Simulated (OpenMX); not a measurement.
A run of OpenMX 3.8.5:

File SiRu.dat:

```
System.CurrrentDirectory             ./
System.Name                          SiRu
DATA.PATH                            ./DFT_DATA13
level.of.stdout                      1
level.of.fileout                     0
Species.Number                       2
<Definition.of.Atomic.Species
  Ru  Ru7.0-s3p2d2           Ru_PBE13
  Si  Si7.0-s2p2d1           Si_PBE13
Definition.of.Atomic.Species>

Atoms.Number                         2
Atoms.SpeciesAndCoordinates.Unit     FRAC
<Atoms.SpeciesAndCoordinates
    1  Ru   -0.0067620000   -0.0127270000   -0.0075110000   7.000  7.000
    2  Si    0.4961870000    0.5127190000    0.5097410000   2.000  2.000
Atoms.SpeciesAndCoordinates>

Atoms.UnitVectors.Unit               Ang
<Atoms.UnitVectors
     2.9161240700    0.0000000000    0.0000000000
     0.0000000000    2.9161240700    0.0000000000
     0.0000000000    0.0000000000    2.9161240700
Atoms.UnitVectors>

scf.XcType                           GGA-PBE
scf.SpinPolarization                 off
scf.ElectronicTemperature            580.226
scf.energycutoff                     400.0
scf.maxIter                          100
scf.EigenvalueSolver                 band
scf.Kgrid                            9 9 9
scf.Mixing.Type                      rmm-diisk
scf.Init.Mixing.Weight               0.05
scf.Min.Mixing.Weight                0.001
scf.Max.Mixing.Weight                0.3
scf.Mixing.History                   25
scf.Mixing.StartPulay                8
scf.criterion                        1.0e-8
scf.stress.tensor                    on
MD.Type                              nomd
```

Potentials or basis: OpenMX 2013 PBE set, Ru7.0-s3p2d2, Si7.0-s2p2d1, grid cutoff 400 Ry.

Launch:

```console
$ openmx SiRu.dat -nt 1 > SiRu.std
```

Hardware: 1 thread of Arm Neoverse V1, on a shared host.

Estimate the wall time of this run.

Wall time 120 s on 1 thread of Arm Neoverse V1, on a shared host, peak memory 0.7 GiB. Counts: k points 365, basis 32, scf iterations 19.
